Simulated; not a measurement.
The system is LuSi2Rh2.

```
Lu Rh Si
1.0
    -2.00250    2.00250    4.91500
     2.00250   -2.00250    4.91500
     2.00250    2.00250   -4.91500
Lu Rh Si
1 2 2
Direct
  0.00000 0.00000 0.00000
  0.25000 0.75000 0.50000
  0.75000 0.25000 0.50000
  0.63800 0.63800 0.00000
  0.36200 0.36200 0.00000
```

Base run:

```yaml
Program: an electronic-structure code
Functional: r2SCAN
Potentials_or_basis: built-in PAW
Cutoff: "500 eV (not typed: the program's choice for these potentials)"
k_mesh: 9 × 9 × 9
Occupations: fermi-dirac, width 0.05 eV
Spin: no spin polarisation
```

Its results: band gap on the k mesh none (metal or under the smearing width); pressure 8.7 GPa; largest force 3.258 eV/Å.

Task: The run is repeated on the same cell with these changes: functional from r2SCAN to LDA; cutoff from 500 eV (not typed: the program's choice for these potentials) to 420 eV (not typed: the program's choice for these potentials). What comes out?

Result: Band gap on the k mesh none (metal or under the smearing width); pressure 2.1 GPa; largest force 2.948 eV/Å.

Caveats: spin-orbit coupling is left out, which moves the levels of the heavy elements; the PAW data sets come from PBE, with cores solved anew for the run's functional, which leaves a small shift of forces and pressure; forces of over 1 eV/Å show positions far from the minimum, so gaps and moduli don't describe the material at rest.

Wall times with 5 atoms in the input: LDA band structure, 48 s; r2SCAN band structure, 89 s. They ran on one thread of Intel Xeon at 2.3 GHz. Launch command: `dft run input.yaml --threads 1 --pin off --max-ram 3584MiB --backend cpu --events-out ev --progress --plain --runs-dir out`. Each time covers all that its run computed. The hosts were shared, so the times are rough. The program was a development build.
